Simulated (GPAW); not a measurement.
Input of a GPAW 26.7.0 run:

run.py

```python
from ase import Atoms
from ase.dft.bandgap import bandgap
from ase.io import write
from ase.units import GPa
from gpaw import GPAW, PW

atoms = Atoms(['Sr', 'C', 'C'],
              cell=[[-2.05715, 2.05715, 3.383],
                    [2.05715, -2.05715, 3.383],
                    [2.05715, 2.05715, -3.383]],
              scaled_positions=[[0.0, 0.0, 0.0],
                                [0.588, 0.588, 0.0],
                                [0.412, 0.412, 0.0]],
              pbc=True)

calc = GPAW(mode=PW(800),
            xc='MGGA_X_R2SCAN+MGGA_C_R2SCAN',
            kpts={'size': (7, 7, 7), 'gamma': True},
            occupations={'name': 'fermi-dirac', 'width': 0.05},
            nbands=19,
            convergence={'density': 1e-05, 'energy': 1e-05},
            maxiter=150,
            txt='gpaw.txt')
atoms.calc = calc
energy = atoms.get_potential_energy()
forces = atoms.get_forces()
stress = atoms.get_stress()
calc.write('gs.gpw')
write('result.traj', atoms)
print(f'Energy: {energy:.6f} eV')
print('Forces (eV/A):')
print(forces.round(4))
print('Stress (GPa):', (stress / GPa).round(3))
print('Fermi level:', round(calc.get_fermi_level(), 4), 'eV')
print(f'Gap: {bandgap(calc)[0]:.4f} eV, direct: {bandgap(calc, direct=True)[0]:.4f} eV')

path = atoms.cell.bandpath('GXYSGZS1NPY1Z,XP', npoints=60, eps=1e-4)
bs_calc = calc.fixed_density(kpts=path, symmetry='off', nbands=31,
                             convergence={'bands': 'CBM+6.0', 'eigenstates': 1e-6}, txt='bands.txt')
bs = bs_calc.band_structure()
bs.write('bs.json')
print(f'Gap on the path: {bandgap(bs_calc)[0]:.4f} eV')
```

Potentials or basis: GPAW PAW data sets (gpaw-data 1.2.1), pw.

Launch:

```console
$ OMP_NUM_THREADS=1 python run.py
```

Task: Predict the band gap along the path.

Result: 2.27 eV, indirect (least direct gap 3.01 eV).

Task: Predict the band gap on the k mesh.

Result: 2.34 eV, indirect (least direct gap 3.11 eV).

Task: Estimate the largest force.

Result: 6.042 eV/Å.

Task: Predict the pressure.

Result: 6.0 GPa.

Levels at the corners of the path, in eV from the valence-band top:
| point | band 7 | band 8 | band 9 | band 10 | band 11 | band 12 |
| --- | --- | --- | --- | --- | --- | --- |
| Γ | -2.10 | -1.03 | -1.03 | 4.26 | 4.26 | 5.21 |
| X | -2.00 | -1.33 | -0.74 | 2.27 | 7.01 | 8.10 |
| Y | -1.90 | -1.88 | -0.43 | 3.75 | 7.04 | 7.30 |
| S | -2.23 | -1.66 | -0.29 | 5.67 | 6.22 | 7.33 |
| Γ | -2.10 | -1.03 | -1.03 | 4.26 | 4.26 | 5.21 |
| Z | -1.37 | -1.37 | -0.01 | 3.93 | 6.86 | 8.04 |
| S1 | -2.23 | -1.66 | -0.29 | 5.67 | 6.22 | 7.33 |
| N | -2.20 | -1.76 | -0.31 | 5.63 | 6.93 | 7.02 |
| P | -1.75 | -1.75 | -0.12 | 4.09 | 4.09 | 8.44 |
| Y1 | -1.90 | -1.88 | -0.43 | 3.75 | 7.04 | 7.30 |
| Z | -1.37 | -1.37 | -0.01 | 3.93 | 6.86 | 8.04 |
| X | -2.00 | -1.33 | -0.74 | 2.27 | 7.01 | 8.10 |
| P | -1.75 | -1.75 | -0.12 | 4.09 | 4.09 | 8.44 |

Caveat: the PAW data sets were made with another functional, which shifts forces and pressure a little. r2SCAN opens gaps a little over a GGA but as a rule still falls short of measured ones.

The r2SCAN band structure behind this (3 atoms in its input) needed 5.9 min on one thread of Arm Neoverse V1. The host was shared with other jobs.
